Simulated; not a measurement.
## HfOs on a mismatched substrate

Level of theory: DFT PBEsol, scalar-relativistic, plane waves, PAW. Settings: 420 eV cutoff, 16×16×16 k-mesh, Gaussian smearing of 0.10 eV, no spin polarisation.

The relaxed crystal:

```
Hf Os
1.0
     3.22415    0.00000    0.00000
     0.00000    3.22415    0.00000
     0.00000    0.00000    3.22415
Hf Os
1 1
Direct
  0.00000 0.00000 0.00000
  0.50000 0.50000 0.50000
```

The a-b plane is strained alike in both directions, as on a substrate, while c and the atoms relax within the symmetry that the strain leaves. Stress is positive in compression; energies are free energies at the smearing used, per atom. In a metal the modulus and the response of c depend on the k mesh and the smearing, and in simple metals such as Al they can be off by tens of per cent.

Spin–orbit coupling is left out, which can shift energies with elements as heavy as these.

```
strain (%) c (Å)  σ in plane (GPa)  ΔE (meV/atom)
      -4.5  3.3606             20.87         104.16
      -3.0  3.2968             15.29          47.37
      -1.5  3.2580              7.53          11.76
      +0.0  3.2241              0.06           0.00
      +1.5  3.1948             -6.97          11.08
      +3.0  3.1674            -13.34          43.40
      +4.5  3.1421            -19.05          95.22
```

Task: Get the biaxial modulus twice, from the stresses and from the energies of the innermost pair.

Result: From stress: M = −Δσ/Δε = (7.53 − (-6.97)) / 0.030 = 483 GPa. Two in-plane directions each store σε/2, so the energy density is Mε²: M = (mean ΔE)/(V ε²) = 11.42 meV / (16.758 Å³ × 0.015²) × 0.16022 GPa Å³/meV = 485 GPa. The two agree.

Task: How well does Mε², with M from the stresses, predict the outermost points?

Result: 102.3 meV predicted against 104.2 computed at -4.5 %; 102.3 meV predicted against 95.2 computed at +4.5 %. The departures hold terms beyond second order and the noise of the energies.

Task: How does c respond, and up to what thickness can a film with 1 % or 2 % misfit stay coherent on a thick substrate?

Result: c answers with ε_c = −0.65 ε. In an isotropic solid that ratio is 2ν/(1 − ν), so ν = r/(2 + r) = 0.25. A film of thickness h stores Mε²h per area, 48.3 mJ/m² per nm at 1 %. The Matthews–Blakeslee balance for pure edge misfit dislocations, h = b/(8πf(1 + ν)) × (ln(h/b) + 1), with b taken as the in-plane vector a = 3.22 Å, solved by iteration, gives 3.5 nm at f = 1 % and 1.2 nm at 2 %. This is an isotropic estimate in which the moduli cancel; the real Burgers vector, glide system, anisotropy and slow kinetics can shift it by a factor of a few, mostly upward.

Wall time of the runs with 2 atoms in the input, where recorded: PBEsol single point, 8.9 s; PBEsol cell relaxation (6 runs), 81 s to 2.3 min each. They ran on one thread of Arm Neoverse V1. Launch command: `dft run input.yaml --threads 1 --pin off --max-ram 2560MiB --backend cpu --events-out ev --progress --plain --runs-dir out`. Each time covers all that its run computed. The hosts were shared with other jobs. The program was a development build.
